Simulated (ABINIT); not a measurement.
TiSi:

```
Ti Si
1.0
     3.79895    0.00000    0.00000
     0.00000    1.80670    2.13948
     0.00000   -1.80670    2.13948
Ti Si
1 1
Cartesian
  0.0000 0.0000 0.1919
  1.8995 0.0000 2.3819
```

The cell comes from a database or a generator and needn't be the stable form of this composition.

```yaml
Program: ABINIT 10.8.3 (patched build)
Task: relaxation of cell and atoms
Functional: PBE
Dispersion: D3(BJ)
Potentials_or_basis: JTH PAW PBE v2.0
Cutoff: 408 eV
k_mesh: 7 × 10 × 10
Occupations: fermi-dirac, width 0.05 eV
Spin: no spin polarisation
```

At the start: pressure -6.2 GPa; volume 14.68 Å³/atom.

**Question.** Where does the relaxation end?

**Answer.** Over 6 steps the energy falls by 17.7 meV/atom and the volume is 13.92 Å³/atom (-5.2 %); space group Cmmm (No. 65, to 0.05 Å).

Step by step:
| step | energy change (eV) | largest force (eV/Å) | pressure (GPa) | volume (Å³) |
| --- | --- | --- | --- | --- |
| 1 | 0.0000 | 0.0433 | -6.21 | 29.37 |
| 2 | -0.0179 | 0.0491 | -3.79 | 28.81 |
| 3 | -0.0312 | 0.0405 | 0.38 | 27.92 |
| 4 | -0.0331 | 0.0272 | 0.44 | 27.87 |
| 5 | -0.0353 | 0.0002 | -0.01 | 27.84 |
| 6 | -0.0353 | 0.0004 | -0.01 | 27.84 |

Final structure:
```
Ti Si
1.0
     3.79365    0.00000    0.00000
     0.00000    1.78883    2.05150
     0.00000   -1.78883    2.05150
Ti Si
1 1
Direct
  0.00000 0.05079 0.05079
  0.50000 0.55071 0.55071
```

Caveat: pairwise dispersion overbinds metals, which lowers pressure and volume.

Timing: the PBE+D3(BJ) cell relaxation behind this (2 atoms in its input) took 3.5 min of wall time on one thread of Arm Neoverse V1. Launch command: `abinit run.abi > log 2>&1`. The host was shared, so the time is rough.
